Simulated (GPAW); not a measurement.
Input of a GPAW 26.7.0 run:

File run.py:

```python
from ase import Atoms
from ase.dft.bandgap import bandgap
from ase.io import write
from ase.units import Bohr, GPa
from gpaw import GPAW, PW
from gpaw.elf import elf_from_dft_calculation

atoms = Atoms(['Ti', 'Si'],
              cell=[[3.798949, 0.0, 0.0],
                    [0.0, 1.806697, 2.139481],
                    [0.0, -1.806697, 2.139481]],
              scaled_positions=[[0.0, 0.044836, 0.044836],
                                [0.5, 0.556664, 0.556664]],
              pbc=True)

calc = GPAW(mode=PW(600),
            xc='PBE',
            kpts={'size': (7, 10, 10), 'gamma': True},
            occupations={'name': 'fermi-dirac', 'width': 0.05},
            nbands=18,
            convergence={'density': 1e-05, 'energy': 1e-05},
            maxiter=150,
            txt='gpaw.txt')
atoms.calc = calc
energy = atoms.get_potential_energy()
forces = atoms.get_forces()
stress = atoms.get_stress()
calc.write('gs.gpw')
write('result.traj', atoms)
print(f'Energy: {energy:.6f} eV')
print('Forces (eV/A):')
print(forces.round(4))
print('Stress (GPa):', (stress / GPa).round(3))
print('Fermi level:', round(calc.get_fermi_level(), 4), 'eV')
print(f'Gap: {bandgap(calc)[0]:.4f} eV, direct: {bandgap(calc, direct=True)[0]:.4f} eV')

# fields on the real-space grid
write('density.cube', atoms, data=calc.get_pseudo_density() * Bohr**3)
write('potential.cube', atoms, data=calc.get_electrostatic_potential())
write('elf.cube', atoms, data=elf_from_dft_calculation(calc).data)
```

Potentials or basis: GPAW PAW data sets (gpaw-data 1.2.1), pw.

Command:

```sh
$ OMP_NUM_THREADS=1 python run.py
```

**Question.** Predict the largest force.

**Answer.** 0.045 eV/Å.

**Question.** What does it give for the band gap on the k mesh?

**Answer.** None (metal or under the smearing width).

**Question.** Estimate the pressure.

**Answer.** -0.1 GPa.

Forces on the atoms (eV/Å):
```
Ti   0.000  0.000  0.045
Si   0.000  0.000 -0.045
```

Timing: the PBE single point behind this (2 atoms in its input) took 28 s of wall time on one thread of Arm Neoverse V2. The host was shared, so the time is rough.
